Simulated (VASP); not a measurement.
Sr3SnO:

```
Sn Sr O
1.0
     5.12000    0.00000    0.00000
     0.00000    5.12000    0.00000
     0.00000    0.00000    5.12000
Sn Sr O
1 3 1
Cartesian
  0.0000 0.0000 0.0000
  2.5600 2.5600 0.0000
  2.5600 0.0000 2.5600
  0.0000 2.5600 2.5600
  2.5600 2.5600 2.5600
```

| Quantity | Value |
| --- | --- |
| Program | VASP 6.6.1 |
| Task | relaxation of cell and atoms |
| Functional | PBEsol |
| Dispersion | D4 |
| Potentials or basis | VASP PAW PBE potentials, release 64 (Sn_d, Sr_sv, O) |
| Cutoff | 600 eV |
| k mesh | 5 × 5 × 5 |
| Occupations | fermi-dirac, width 0.05 eV |
| Spin | no spin polarisation |

At the start: pressure -1.3 GPa; volume 26.84 Å³/atom.

Task: Where does the relaxation end?

Result: Over 3 steps the energy falls by 3.1 meV/atom and the volume is 26.11 Å³/atom (-2.7 %); space group Pm-3m (No. 221, to 0.05 Å).

The path:
| step | energy change (eV) | largest force (eV/Å) | pressure (GPa) | volume (Å³) |
| --- | --- | --- | --- | --- |
| 1 | 0.0000 | 0.0000 | -1.31 | 134.22 |
| 2 | -0.0149 | 0.0000 | 0.23 | 129.99 |
| 3 | -0.0153 | 0.0000 | 0.00 | 130.57 |

Final structure:
```
CELL_PARAMETERS angstrom
5.07321 0.00000 0.00000
0.00000 5.07321 0.00000
0.00000 0.00000 5.07321
ATOMIC_POSITIONS crystal
Sn 0.00000 0.00000 0.00000
Sr 0.50000 0.50000 0.00000
Sr 0.50000 0.00000 0.50000
Sr 0.00000 0.50000 0.50000
O 0.50000 0.50000 0.50000
```

Caveat: the PAW data sets were made with another functional, which shifts forces and pressure a little; pairwise dispersion overbinds metals, which lowers pressure and volume.

The PBEsol+D4 cell relaxation behind this (5 atoms in its input) needed 80 s of wall time on one MPI rank of Intel Xeon Platinum 8488C (Sapphire Rapids). Launch command: `mpirun -np 1 vasp_std > vasp.out`. The host was shared with other jobs, which can slow a run.
